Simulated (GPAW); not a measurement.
# TiSi (Cmmm) in GPAW: convergence with k mesh

Aim: find how far k mesh must go before the results for TiSi settle, at PBE. This setting moves, with any that are tied to it; all else stays.

Program: GPAW 26.7.0. These are calculated values, not measurements. Logs are shortened: lines on timing, memory, paths and dates and some standing lists are left out, and cuts for length are marked. The log counts tension as positive stress, the text compression.

## Step 1: Starting point

It takes space group Cmmm (No. 65, orthorhombic). Conventional cell: a = 3.632 Å, b = 4.235 Å, c = 3.804 Å, α = 90.00°, β = 90.00°, γ = 90.00°. Ti (site symmetry mmm) has 8 Si at 2.63 to 2.85 Å and 4 Ti at 2.79 Å as nearest neighbours. Si (site symmetry mmm) has 8 Ti at 2.63 to 2.85 Å and 4 Si at 2.79 Å as nearest neighbours.

The cell comes from a database or a generator and needn't be the stable form of this composition.

## Step 2: With k mesh 2 × 2 × 2

File run.py:

```python
from ase import Atoms
from ase.dft.bandgap import bandgap
from ase.io import write
from ase.units import GPa
from gpaw import GPAW, PW

atoms = Atoms(['Ti', 'Si'],
              cell=[[1.816178, -2.117624, 0.0],
                    [1.816178, 2.117624, 0.0],
                    [0.0, 0.0, 3.803934]],
              scaled_positions=[[0.5, 0.5, 0.0],
                                [0.0, 0.0, 0.5]],
              pbc=True)

calc = GPAW(mode=PW(600),
            xc='PBE',
            kpts={'size': (2, 2, 2), 'gamma': True},
            occupations={'name': 'fermi-dirac', 'width': 0.05},
            nbands=18,
            convergence={'density': 1e-05, 'energy': 1e-05},
            maxiter=100,
            txt='gpaw.txt')
atoms.calc = calc
energy = atoms.get_potential_energy()
forces = atoms.get_forces()
stress = atoms.get_stress()
calc.write('gs.gpw')
write('result.traj', atoms)
print(f'Energy: {energy:.6f} eV')
print('Forces (eV/A):')
print(forces.round(4))
print('Stress (GPa):', (stress / GPa).round(3))
print('Fermi level:', round(calc.get_fermi_level(), 4), 'eV')
print(f'Gap: {bandgap(calc)[0]:.4f} eV, direct: {bandgap(calc, direct=True)[0]:.4f} eV')
```

Potentials or basis: GPAW PAW data sets (gpaw-data 1.2.1), pw.

Command:

```bash
$ OMP_NUM_THREADS=1 python run.py
```

It took 3.4 s on 1 thread of Arm Neoverse V1, shared host; peak memory 0.13 GiB.

What came out:

- Free energy: -14.5600 eV
- Pressure: -2.4 GPa
- Band gap on the k mesh: none (metal or under the smearing width)

## Step 3: With k mesh 3 × 3 × 2

Edit run.py of step 2 so:

```diff
@@ -16,3 +16,3 @@
             xc='PBE',
-            kpts={'size': (2, 2, 2), 'gamma': True},
+            kpts={'size': (3, 3, 2), 'gamma': True},
             occupations={'name': 'fermi-dirac', 'width': 0.05},
```

Potentials or basis: GPAW PAW data sets (gpaw-data 1.2.1), pw.

Command:

```bash
$ OMP_NUM_THREADS=1 python run.py
```

Wall time 3.8 s (1 thread of Arm Neoverse V1, shared host); peak memory 0.13 GiB.

Results:

```
Free energy            : -13.3473 eV
Pressure               : -2.4 GPa
Band gap on the k mesh : none (metal or under the smearing width)
```

## Step 4: With k mesh 4 × 4 × 3

Edit run.py of step 3 so:

```diff
@@ -16,3 +16,3 @@
             xc='PBE',
-            kpts={'size': (3, 3, 2), 'gamma': True},
+            kpts={'size': (4, 4, 3), 'gamma': True},
             occupations={'name': 'fermi-dirac', 'width': 0.05},
```

Command:

```bash
$ OMP_NUM_THREADS=1 python run.py
```

Wall time 6.2 s (1 thread of Arm Neoverse V1, shared host); peak memory 0.13 GiB.

What came out:

- Free energy: -13.0903 eV
- Pressure: -0.7 GPa
- Band gap on the k mesh: none (metal or under the smearing width)

## Step 5: With k mesh 5 × 5 × 4

Edit run.py of step 4 so:

```diff
@@ -16,3 +16,3 @@
             xc='PBE',
-            kpts={'size': (4, 4, 3), 'gamma': True},
+            kpts={'size': (5, 5, 4), 'gamma': True},
             occupations={'name': 'fermi-dirac', 'width': 0.05},
```

Command:

```bash
$ OMP_NUM_THREADS=1 python run.py
```

Wall time 8.8 s (1 thread of Arm Neoverse V1, shared host); peak memory 0.14 GiB.

Results (log left out):

* Free energy: -13.0635 eV
* Pressure: 0.3 GPa
* Band gap on the k mesh: none (metal or under the smearing width)

## Step 6: With k mesh 6 × 6 × 5

Edit run.py of step 5 so:

```diff
@@ -16,3 +16,3 @@
             xc='PBE',
-            kpts={'size': (5, 5, 4), 'gamma': True},
+            kpts={'size': (6, 6, 5), 'gamma': True},
             occupations={'name': 'fermi-dirac', 'width': 0.05},
```

Potentials or basis: GPAW PAW data sets (gpaw-data 1.2.1), pw.

Command:

```bash
$ OMP_NUM_THREADS=1 python run.py
```

Run time: 11 s. Hardware: 1 thread of Arm Neoverse V1, shared host; peak memory 0.14 GiB.

The run converged. Its results:

- Free energy: -13.1116 eV
- Pressure: 0.2 GPa
- Band gap on the k mesh: none (metal or under the smearing width)

## Step 7: With k mesh 7 × 7 × 5

Edit run.py of step 6 so:

```diff
@@ -16,3 +16,3 @@
             xc='PBE',
-            kpts={'size': (6, 6, 5), 'gamma': True},
+            kpts={'size': (7, 7, 5), 'gamma': True},
             occupations={'name': 'fermi-dirac', 'width': 0.05},
```

Command:

```bash
$ OMP_NUM_THREADS=1 python run.py
```

It took 14 s on 1 thread of Arm Neoverse V1, shared host; peak memory 0.15 GiB.

It converged, with:

```yaml
Free_energy: -13.1291 eV
Pressure: 0.0 GPa
Band_gap_on_the_k_mesh: none (metal or under the smearing width)
```

## Step 8: With k mesh 9 × 9 × 6

Edit run.py of step 7 so:

```diff
@@ -16,3 +16,3 @@
             xc='PBE',
-            kpts={'size': (7, 7, 5), 'gamma': True},
+            kpts={'size': (9, 9, 6), 'gamma': True},
             occupations={'name': 'fermi-dirac', 'width': 0.05},
```

Command:

```bash
$ OMP_NUM_THREADS=1 python run.py
```

It took 28 s on 1 thread of Arm Neoverse V1, shared host; peak memory 0.17 GiB.

Results (log left out):

```
Free energy            : -13.1201 eV
Pressure               : 0.3 GPa
Band gap on the k mesh : none (metal or under the smearing width)
```

## Step 9: With k mesh 11 × 11 × 8

Edit run.py of step 8 so:

```diff
@@ -16,3 +16,3 @@
             xc='PBE',
-            kpts={'size': (9, 9, 6), 'gamma': True},
+            kpts={'size': (11, 11, 8), 'gamma': True},
             occupations={'name': 'fermi-dirac', 'width': 0.05},
```

Potentials or basis: GPAW PAW data sets (gpaw-data 1.2.1), pw.

Command:

```bash
$ OMP_NUM_THREADS=1 python run.py
```

It took 45 s on 1 thread of Arm Neoverse V1, shared host; peak memory 0.21 GiB.

It converged, with:

* Free energy: -13.1311 eV
* Pressure: 0.1 GPa
* Band gap on the k mesh: none (metal or under the smearing width)

## Step 10: With k mesh 13 × 13 × 9

Edit run.py of step 9 so:

```diff
@@ -16,3 +16,3 @@
             xc='PBE',
-            kpts={'size': (11, 11, 8), 'gamma': True},
+            kpts={'size': (13, 13, 9), 'gamma': True},
             occupations={'name': 'fermi-dirac', 'width': 0.05},
```

Potentials or basis: GPAW PAW data sets (gpaw-data 1.2.1), pw.

Command:

```bash
$ OMP_NUM_THREADS=1 python run.py
```

gpaw.txt:

```text
__  _  _
 | _ |_)|_||  |
 |__||  | ||/\| - 26.7.0

Input parameters:
  mode=PW(ecut=600.0),
  convergence={'density': 1e-05, 'energy': 1e-05},
  kpts=MonkhorstPack(size=(13, 13, 9), gamma=True),
  maxiter=100,
  nbands=18,
  occupations=Occupations(name='fermi-dirac', width=0.05),
  xc=XC(name='PBE')

Diagonalizing LCAO Hamiltonian
Converting LCAO to pw mode

       Si

           Ti

Atoms  # Å, Bohr magnetons
|   | symbol |        x |        y |        z |    initial magnetic moments |
|---|--------|----------|----------|----------|-----------------------------|
| 0 |     Ti | 1.816178 | 0.000000 | 0.000000 | ( 0.0000,  0.0000,  0.0000) |
| 1 |     Si | 0.000000 | 0.000000 | 1.901967 | ( 0.0000,  0.0000,  0.0000) |

Unit cell  # Å
| periodic |        x |         y |        z |  lengths |    angles |
|----------|----------|-----------|----------|----------|-----------|
|      yes | 1.816178 | -2.117624 | 0.000000 | 2.789773 | 90.000000 |
|      yes | 1.816178 |  2.117624 | 0.000000 | 2.789773 | 90.000000 |
|      yes | 0.000000 |  0.000000 | 3.803934 | 3.803934 | 98.763987 |

Number of symmetries: 8
Symmetry operations  # r_c * U_cc + t_c -> r_c
|   | kind |            matrix            |
|---|------|------------------------------|
| 0 |  E   |  1, 0, 0,  0, 1, 0,  0, 0, 1 |
| 1 |  σ   |  1, 0, 0,  0, 1, 0,  0, 0,-1 |
| 2 |  σ   |  0, 1, 0,  1, 0, 0,  0, 0, 1 |
| 3 |  C2  |  0, 1, 0,  1, 0, 0,  0, 0,-1 |
| 4 |  σ   |  0,-1, 0, -1, 0, 0,  0, 0, 1 |
| 5 |  C2  |  0,-1, 0, -1, 0, 0,  0, 0,-1 |
| 6 |  C2  | -1, 0, 0,  0,-1, 0,  0, 0, 1 |
| 7 |  i   | -1, 0, 0,  0,-1, 0,  0, 0,-1 |

BZ-sampling:
  Number of BZ points: 1521
  Number of IBZ points: 245

  Monkhorst-Pack size: [13, 13, 9]
  Monkhorst-Pack shift: [0, 0, 0]

K-points  # in reciprocal-cell coordinates
|     |                                coordinates |     weight |
|-----|--------------------------------------------|------------|
|   0 | (  0.00000000,   0.00000000,   0.00000000) | 0.00065746 |
|   1 | (  0.00000000,   0.00000000,   0.11111111) | 0.00131492 |
|   2 | (  0.00000000,   0.00000000,   0.22222222) | 0.00131492 |
|   3 | (  0.00000000,   0.00000000,   0.33333333) | 0.00131492 |
|   4 | (  0.00000000,   0.00000000,   0.44444444) | 0.00131492 |
|   5 | (  0.07692308,  -0.07692308,   0.00000000) | 0.00131492 |
|   6 | (  0.07692308,  -0.07692308,   0.11111111) | 0.00262985 |
|   7 | (  0.07692308,  -0.07692308,   0.22222222) | 0.00262985 |
|   8 | (  0.07692308,  -0.07692308,   0.33333333) | 0.00262985 |
|   9 | (  0.07692308,  -0.07692308,   0.44444444) | 0.00262985 |
| ... |                                            |            |
| 244 | (  0.46153846,   0.46153846,   0.44444444) | 0.00262985 |

Plane wave coefficients: 1005
Cutoff: 600.0 eV

Spin-components: 1 (collinear spins)
Bands:           18
Projectors:      11
Spin-degeneracy: 2
Datatype:        complex128

Parallelization:
  kpt:    1
  domain: 1
  band:   1

Density:
  Valence electrons: 16.0
  Components: 1
  Grid points: [16 16 24]
  Charge: 0.0  # |e|

Potential:
  Grid points: [16 16 24]

species:
  Ti:
    name:    Titanium
    Z:       22.0
    valence: 12
    core:    10
    charge:  0.0  # [|e|]
    compensation charges:
      type: gauss
      rc: 0.38  # [Å]
      lmax: 2
    cutoffs:
      filter: 2.23  # [Å]
      core: 1.02  # [Å]
    projectors
    | kind |    occ | energy [eV] | rcut [Å] |
    |------|--------|-------------|----------|
    |   3s |  2.000 |     -62.623 |    1.270 |
    |   4s |  2.000 |      -4.466 |    1.270 |
    |   3p |  6.000 |     -38.862 |    1.058 |
    |   4p |  0.000 |      -1.466 |    1.058 |
    |   3d |  2.000 |      -4.258 |    1.058 |
    |    d |        |      22.953 |    1.058 |

    Using partial waves for Ti as LCAO basis

  Si:
    name:    Silicon
    Z:       14.0
    valence: 4
    core:    10
    charge:  0.0  # [|e|]
    compensation charges:
      type: gauss
      rc: 0.33  # [Å]
      lmax: 2
    cutoffs:
      filter: 1.86  # [Å]
      core: 2.06  # [Å]
    projectors
    | kind |    occ | energy [eV] | rcut [Å] |
    |------|--------|-------------|----------|
    |   3s |  2.000 |     -10.812 |    1.058 |
    |   3p |  2.000 |      -4.081 |    1.058 |
    |    s |        |      16.399 |    1.058 |
    |    p |        |      23.130 |    1.058 |
    |    d |        |       0.000 |    1.058 |

    Using partial waves for Si as LCAO basis

Reference energy: -31110.358532  # eV

eigensolver:
  PPCG
  Converge bands: occupied
  niter=2

density mixing:
  MSR1-Mixer
  Pratt-step length: 0.05
  Maximum mixing coefficient: 0.75
  Old densities: 10
  SVD Regularization: 0.005
  Good broyden scale: 1.0
  Trust region scale: 1.0
  Backstep threshold: 4.0
  History deletion threshold: 6.0
  Fourier metric: weight=20.0, sigma=0.015

occupation numbers:
  Fermi-Dirac:
    width: 0.0500  # eV

poisson solver:
  ecut: 4800.0  # eV

xc functional:
  name: PBE with 2 nearest neighbor stencil

convergence criteria:
- Maximum integral of absolute [dens]ity change: 1e-05 electrons / valence electron
- Maximum [total energy] change in last 3 cyles: 1e-05 eV / valence electron
- Maximum integral of absolute [eigenst]ate change: 4e-08 eV^2 / valence electron
maximum number of iterations: 100

SCF iterations
|iter     | |      energy | eigst |  dens |
|---------|-|-------------|-------|-------|
|iter:   1| |  -13.260900 | +0.22 |       |
|iter:   2| |  -13.228836 | -2.74 | -1.23 |
|iter:   3| |  -13.116664 | -1.95 | -1.27 |
|iter:   4| |  -13.121766 | -2.89 | -1.79 |
|iter:   5| |  -13.120580 | -3.48 | -2.15 |
|iter:   6| |  -13.120755 | -4.08 | -2.38 |
|iter:   7| |  -13.120758 | -6.21 | -3.50 |
|iter:   8| |  -13.120758c| -7.18 | -3.96 |
|iter:   9| |  -13.120758c| -7.57c| -4.75 |
|iter:  10| |  -13.120758c| -8.46c| -5.80c|

Converged in 10 steps
Energy contributions relative to reference atoms: (reference = -31110.358532)

Energy contributions:
  Kinetic:          12.468673
  Coulomb:         -10.198098
  Zero:             -0.031532
  External:          0.000000
  Xc:              -15.354608
  Entropy:          -0.010388
  Spinorbit:         0.000000
  ----------------------------
  Free energy:     -13.125952
  Extrapolated:    -13.120758

dipole moment: (-7.899158, 0.000000, -12.073236)  # |e|*Ang

Fermi level: 9.859
Eigenvalues  # (at kpt = [0.000, 0.000, 0.000])
| band index |      eig [eV] | occ [0-2] |
|------------|---------------|-----------|
|          0 |       -46.823 |     2.000 |
|          1 |       -23.249 |     2.000 |
|          2 |       -22.830 |     2.000 |
|          3 |       -22.728 |     2.000 |
|          4 |        -1.860 |     2.000 |
|          5 |         7.470 |     2.000 |
[... 8 lines left out ...]
|         14 |        18.300 |     0.000 |
|         15 |        22.315 |     0.000 |
|        ... |               |           |
|         17 |        27.462 |     0.000 |

No gap
No difference between direct/indirect transitions

Forces  # eV/Ang
|       x |       y |       z |
|---------|---------|---------|
| 0.00000 | 0.00000 | 0.00000 |  # Ti   0
| 0.00000 | 0.00000 | 0.00000 |  # Si   1

Stress tensor  # eV/Ang^3
|         x |        y |         z |
|-----------|----------|-----------|
| -0.003317 | 0.000000 |  0.000000 |
|  0.000000 | 0.002677 |  0.000000 |
|  0.000000 | 0.000000 | -0.001788 |

# Writing to gs.gpw (mode='')
```

Wall time 62 s (1 thread of Arm Neoverse V1, shared host); peak memory 0.25 GiB.

What came out:

* Free energy: -13.1260 eV
* Pressure: 0.1 GPa
* Band gap on the k mesh: none (metal or under the smearing width)

## Step 11: Summary

```
     k mesh  energy less the tightest run, at zero smearing (meV/atom)  pressure (GPa)  SCF cycles  CPU time (s)  peak memory (GiB)
  2 × 2 × 2                                                    -718.89           -2.43          10           3.4               0.13
  3 × 3 × 2                                                    -111.17           -2.39           9           3.8               0.13
  4 × 4 × 3                                                      20.30           -0.72          10           6.2               0.13
  5 × 5 × 4                                                      33.39            0.27          10           8.8               0.14
  6 × 6 × 5                                                       7.13            0.24          10            11               0.14
  7 × 7 × 5                                                      -2.55           -0.01          10            14               0.15
  9 × 9 × 6                                                       3.54            0.30          10            28               0.17
11 × 11 × 8                                                      -3.08            0.15          10            45               0.21
13 × 13 × 9                                                       0.00            0.13          10            62               0.25
```

Against the tightest run, the pressure stays within 0.1 GPa from 11 × 11 × 8 on. Not settled before the last step: the energy (to 1 meV/atom). Meshes of other sizes hit other points, so gaps and Fermi surfaces needn't settle smoothly. The tightest run that finished is the yardstick and may itself not be fully converged.
